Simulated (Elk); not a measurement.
HoZn: Fourier components of the all-electron density

```yaml
crystal:
  lattice:
    - [3.52810, 0.00000, 0.00000]
    - [0.00000, 3.52810, 0.00000]
    - [0.00000, 0.00000, 3.52810]
  atoms:
    - { symbol: Ho, position: [0.00000, 0.00000, 0.00000] }
    - { symbol: Zn, position: [0.50000, 0.50000, 0.50000] }
```

Atom numbers follow the list: Ho1, Zn2.

Structure from Materials Project entry mp-2249 (possibly hypothetical), not relaxed further.

Semilocal functionals without a Hubbard term describe localised f shells poorly; where the shell is localised, the real material differs.

Runs of this kind can end on a higher state of the open shell or of the magnetic order, so this needn't be the ground state of the method.

No spin–orbit coupling, which matters for the heavy atoms here.

Method: DFT, PBE, all-electron APW+lo, Dirac cores, scalar-relativistic bands in Elk 11.2.3 with local patches.

Sampling and basis: a Γ-centred 9×9×9 k mesh, Fermi–Dirac smearing of 0.0544 eV, R·Kmax = 8 on the mean sphere radius, lmax = 10, spin-polarised from start moments Ho1 up, ending with a cell moment of 3.50 μB; no run of a second program bears this one out, and levels, gaps and moments can depend on Elk's basis and start.

|F| is in electrons for the cell listed above (2 atoms), for atoms at rest (no thermal factor, no anomalous dispersion); h k l refer to that cell's reciprocal vectors, one member of each set of equal d and |F|.

```json
{"h k l": "1 0 0", "count": "6", "d (Å)": "3.5281", "sin θ/λ (1/Å)": "0.142", "F modulus (e)": "?"}
{"h k l": "1 -1 0", "count": "12", "d (Å)": "2.4947", "sin θ/λ (1/Å)": "0.200", "F modulus (e)": "79.87"}
{"h k l": "1 1 1", "count": "8", "d (Å)": "2.0369", "sin θ/λ (1/Å)": "0.245", "F modulus (e)": "30.39"}
{"h k l": "0 0 2", "count": "6", "d (Å)": "1.7640", "sin θ/λ (1/Å)": "0.283", "F modulus (e)": "71.24"}
{"h k l": "1 2 0", "count": "24", "d (Å)": "1.5778", "sin θ/λ (1/Å)": "0.317", "F modulus (e)": "?"}
{"h k l": "1 -2 1", "count": "24", "d (Å)": "1.4403", "sin θ/λ (1/Å)": "0.347", "F modulus (e)": "65.06"}
{"h k l": "0 2 -2", "count": "12", "d (Å)": "1.2474", "sin θ/λ (1/Å)": "0.401", "F modulus (e)": "60.25"}
{"h k l": "0 3 0", "count": "6", "d (Å)": "1.1760", "sin θ/λ (1/Å)": "0.425", "F modulus (e)": "24.97"}
{"h k l": "1 -2 2", "count": "24", "d (Å)": "1.1760", "sin θ/λ (1/Å)": "0.425", "F modulus (e)": "24.97"}
{"h k l": "3 1 0", "count": "24", "d (Å)": "1.1157", "sin θ/λ (1/Å)": "0.448", "F modulus (e)": "?"}
{"h k l": "1 -3 1", "count": "24", "d (Å)": "1.0638", "sin θ/λ (1/Å)": "0.470", "F modulus (e)": "23.95"}
{"h k l": "2 -2 -2", "count": "8", "d (Å)": "1.0185", "sin θ/λ (1/Å)": "0.491", "F modulus (e)": "53.02"}
```

**Question.** Fill in the row 1 2 0.

**Answer.** |F| = 27.99 e.

**Question.** Fill in the row 3 1 0.

**Answer.** |F| = 56.32 e.

**Question.** Fill in the row 1 0 0.

**Answer.** |F| = 33.46 e.

**Question.** What is F(000)?

**Answer.** The number of electrons in the cell, 97.

Run time: the Elk run behind this (2 atoms in its input) took 2.4 min (wall time) on one thread (processor not recorded).
